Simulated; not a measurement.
ZnGa2Te4 (I-4) from a database of computed structures at its r2SCAN geometry, run at 3 levels of theory. Spin-unpolarised throughout; all numbers are computed.

The r2SCAN input:
```yaml
crystal:
  lattice:
    - [-3.0085083002, 3.0085083002, 5.95073634]
    - [3.0085083002, -3.0085083002, 5.95073634]
    - [3.0085083002, 3.0085083002, -5.95073634]
  atoms:
    - { symbol: Zn, position: [0.0, 0.0, 0.0] }
    - { symbol: Ga, position: [0.5, 0.5, 0.0] }
    - { symbol: Ga, position: [0.25, 0.75, 0.5] }
    - { symbol: Te, position: [0.3975415709, 0.8943933037, 0.0268919649] }
    - { symbol: Te, position: [0.1056066963, 0.1324986612, 0.5031482672] }
    - { symbol: Te, position: [0.629350394, 0.6024584291, 0.4968517328] }
    - { symbol: Te, position: [0.8675013388, 0.370649606, 0.9731080351] }
kpoints:
  mp_grid: { grid: [6, 6, 6] }
  band_path:
    path:
      - [0.0, 0.0, 0.0]
      - [0.0, 0.0, 0.5]
      - [0.25, 0.25, 0.25]
      - [0.0, 0.5, 0.0]
      - [0.5, 0.5, -0.5]
      - [0.3139000238, 0.6860999762, -0.3139000238]
      - [-0.3139000238, 0.3139000238, 0.3139000238]
      - [-0.1278000476, 0.1278000476, 0.5]
      - [0.5, 0.5, -0.1278000476]
    npoints: 1
hamiltonian:
  xc: r2scan
scf:
  occupations: { method: fixed }
  n_extra_bands: 5
output:
  forces: true
  stress: true
  eigenvalues: true
```

Main results, then, where recorded, the levels near the gap in eV from the Fermi energy (columns number the bands from 0), one row a point of the path (Γ, X, P, N, M, S, S₀, R, G):
```
Crystal: 7 atoms, lattice volume = 215.443 Å³
Symmetry: 4 space group operations
Space group: I-4 (ITA 82)
```
```
Basis set: ecut = 500 eV, 5485 PW (Γ)
Bands: 56, of which v1, the nominal top of the filled ones, is band 51 counted from 1 (50 counted from 0)
k-points: 36 of 216 (time reversal used)
Free energy (F): -38888.794138 eV
Fermi energy:    6.649060 eV
--- Forces (eV/Å), atoms counted from 1 ---
  atom   1  Zn      0.00000      0.00000      0.00000
  atom   2  Ga      0.00000      0.00000      0.00000
  atom   3  Ga      0.00000      0.00000      0.00000
  atom   4  Te    -0.00052    -0.00017      0.00047
  atom   5  Te    -0.00017      0.00052    -0.00047
  atom   6  Te      0.00017    -0.00052    -0.00047
  atom   7  Te      0.00052      0.00017      0.00047
--- Stress (GPa, compression-positive) ---
        0.004311       0.000000       0.000000
        0.000000       0.004311       0.000000
        0.000000       0.000000      -0.000407
  P = ⅓ Tr σ = 0.0027 GPa (0.027 kbar)
```
```tsv
band_46	band_47	band_48	band_49	band_50	band_51	band_52	band_53
-2.058	-2.058	-0.058	0.000	0.000	1.557	2.066	2.490
-1.368	-1.158	-0.653	-0.651	-0.447	1.495	1.775	3.169
-1.645	-1.133	-1.129	-0.633	-0.600	2.070	2.091	2.815
-1.925	-1.889	-1.442	-1.154	-0.629	2.651	2.921	3.578
-1.888	-1.572	-1.572	-0.962	-0.962	1.490	1.563	2.477
-2.089	-1.766	-1.574	-0.858	-0.605	1.981	2.834	3.210
-2.089	-1.766	-1.574	-0.858	-0.605	1.981	2.834	3.210
-1.723	-1.237	-0.872	-0.733	-0.656	1.805	2.091	3.581
-1.723	-1.237	-0.872	-0.733	-0.656	1.805	2.091	3.581
```

The r2SCAN gap is indirect, 1.49 eV (Γ to M), below the direct gap of 1.56 eV at Γ. The lowest empty level at X lies only 5 meV higher, so the place of the conduction bottom isn't settled.

Task: In the first input these blocks are replaced (the band path and keys that only write files left aside):
```yaml
kpoints:
  mp_grid: { grid: [4, 4, 4] }
hamiltonian:
  xc: hse06
```
What comes out?

Result:
```
Basis set: ecut = 420 eV, 4203 PW (Γ)
Bands: 56, of which v1, the nominal top of the filled ones, is band 51 counted from 1 (50 counted from 0)
k-points: 14 of 64 (time reversal used)
Exchange kernel: α = 0.2500, screened, ω = 0.2079 Å⁻¹, Wigner–Seitz truncation, v(0) = 1046.8267 eV·Å³, q-mesh 4×4×4
hybrid outer 1: dexx = +3.977e-2 eV, tail = 3.07e-4 eV
hybrid outer 2: dexx = +4.703e-6 eV, tail = 8.90e-8 eV, Δε = 2.47e-3 eV, ΔF = 1.51e-3 eV/Å
hybrid outer 3: dexx = +2.597e-9 eV, tail = 2.22e-9 eV, Δε = 7.95e-5 eV, ΔF = 1.28e-4 eV/Å
Free energy (F): -38826.640642 eV
Fermi energy:    6.430024 eV
--- Forces (eV/Å), atoms counted from 1 ---
  atom   1  Zn      0.00000      0.00000      0.00000
  atom   2  Ga      0.00000      0.00000      0.00000
  atom   3  Ga      0.00000      0.00000      0.00000
  atom   4  Te    -0.05384      0.03756      0.04187
  atom   5  Te      0.03756      0.05384    -0.04187
  atom   6  Te    -0.03756    -0.05384    -0.04187
  atom   7  Te      0.05384    -0.03756      0.04187
--- Stress (GPa, compression-positive) ---
        0.163356       0.000000       0.000000
        0.000000       0.163356       0.000000
        0.000000       0.000000       0.147969
  P = ⅓ Tr σ = 0.1582 GPa (1.582 kbar)
```
```tsv
band_46	band_47	band_48	band_49	band_50	band_51	band_52	band_53
-2.164	-2.164	-0.058	0.000	0.000	1.939	2.477	2.831
-1.401	-1.205	-0.692	-0.685	-0.477	1.888	2.185	3.638
-1.703	-1.187	-1.181	-0.663	-0.637	2.494	2.511	3.251
-2.007	-1.982	-1.526	-1.197	-0.674	3.137	3.408	4.033
-1.979	-1.630	-1.630	-1.026	-1.026	1.889	1.978	2.818
-2.205	-1.839	-1.668	-0.896	-0.646	2.411	3.333	3.611
-2.205	-1.839	-1.668	-0.896	-0.646	2.411	3.333	3.611
-1.772	-1.285	-0.909	-0.771	-0.707	2.212	2.515	4.103
-1.772	-1.285	-0.909	-0.771	-0.707	2.212	2.515	4.103
```
The HSE06 gap is indirect, 1.89 eV (Γ to X), below the direct gap of 1.94 eV at Γ. The lowest empty level at M lies only 1 meV higher, so the place of the conduction bottom isn't settled. The mean stress, +0.2 GPa, is small, and the program warns that its thresholds are loose for a hybrid's stress.

PBE0. Against the first input these blocks differ (the band path and keys that only write files left aside):
```yaml
kpoints:
  mp_grid: { grid: [4, 4, 4] }
hamiltonian:
  xc: pbe0
```

```
Basis set: ecut = 420 eV, 4203 PW (Γ)
Bands: 56, of which v1, the nominal top of the filled ones, is band 51 counted from 1 (50 counted from 0)
k-points: 14 of 64 (time reversal used)
hybrid outer 1: dexx = +5.865e-2 eV, tail = 3.53e-4 eV
hybrid outer 2: dexx = +7.481e-6 eV, tail = 1.37e-7 eV, Δε = 2.12e-3 eV, ΔF = 4.10e-3 eV/Å
hybrid outer 3: dexx = +4.757e-9 eV, tail = 4.07e-9 eV, Δε = 1.40e-4 eV, ΔF = 7.23e-5 eV/Å
Free energy (F): -38823.387646 eV
Fermi energy:    6.108658 eV
--- Forces (eV/Å), atoms counted from 1 ---
  atom   1  Zn      0.00000      0.00000      0.00000
  atom   2  Ga      0.00000      0.00000      0.00000
  atom   3  Ga      0.00000      0.00000      0.00000
  atom   4  Te    -0.06589      0.03010      0.03417
  atom   5  Te      0.03010      0.06589    -0.03417
  atom   6  Te    -0.03010    -0.06589    -0.03417
  atom   7  Te      0.06589    -0.03010      0.03417
--- Stress (GPa, compression-positive) ---
        0.021901       0.000000       0.000000
        0.000000       0.021901       0.000000
        0.000000       0.000000       0.007583
  P = ⅓ Tr σ = 0.0171 GPa (0.171 kbar)
```
```tsv
band_46	band_47	band_48	band_49	band_50	band_51	band_52	band_53
-2.218	-2.218	-0.059	0.000	0.000	2.548	3.120	3.470
-1.425	-1.225	-0.712	-0.708	-0.499	2.506	2.812	4.294
-1.747	-1.216	-1.204	-0.688	-0.661	3.131	3.150	3.895
-2.060	-2.033	-1.573	-1.226	-0.706	3.800	4.077	4.696
-2.027	-1.666	-1.666	-1.065	-1.065	2.525	2.613	3.456
-2.268	-1.881	-1.716	-0.922	-0.672	3.050	4.003	4.264
-2.268	-1.881	-1.716	-0.922	-0.672	3.050	4.003	4.264
-1.804	-1.304	-0.934	-0.795	-0.730	2.830	3.148	4.777
-1.804	-1.304	-0.934	-0.795	-0.730	2.830	3.148	4.777
```

PBE0 gives an indirect gap of 2.51 eV, from Γ to X; the least direct gap is 2.55 eV at Γ. The lowest empty level at M lies only 19 meV higher, so the place of the conduction bottom isn't settled. The mean stress, 0.0 GPa, is small, and the program warns that its thresholds are loose for a hybrid's stress.

Small level splittings and stresses of the hybrids carry the error of their coarser meshes.

Totals of different functionals can't be compared.

No spin-orbit coupling is included; it can move band edges with weight on the heavy atoms by tenths of an eV.

Wall time of the runs with 7 atoms in the input: PBE band structure, 25 s; r2SCAN single point, 27 s; PBE relaxation, 45 s; r2SCAN relaxation, 1.9 min; PBE0 single point, 4.7 min; HSE06 single point, 4.8 min. They ran on 4 threads of Arm Neoverse V2. Launch command: `dft run input.yaml --threads 4 --pin off --max-ram 5529MiB --backend cpu --events-out ev --progress --plain --runs-dir out`. The times give a sense of scale, and aren't a controlled comparison. The hosts were shared, and the program was a development build.
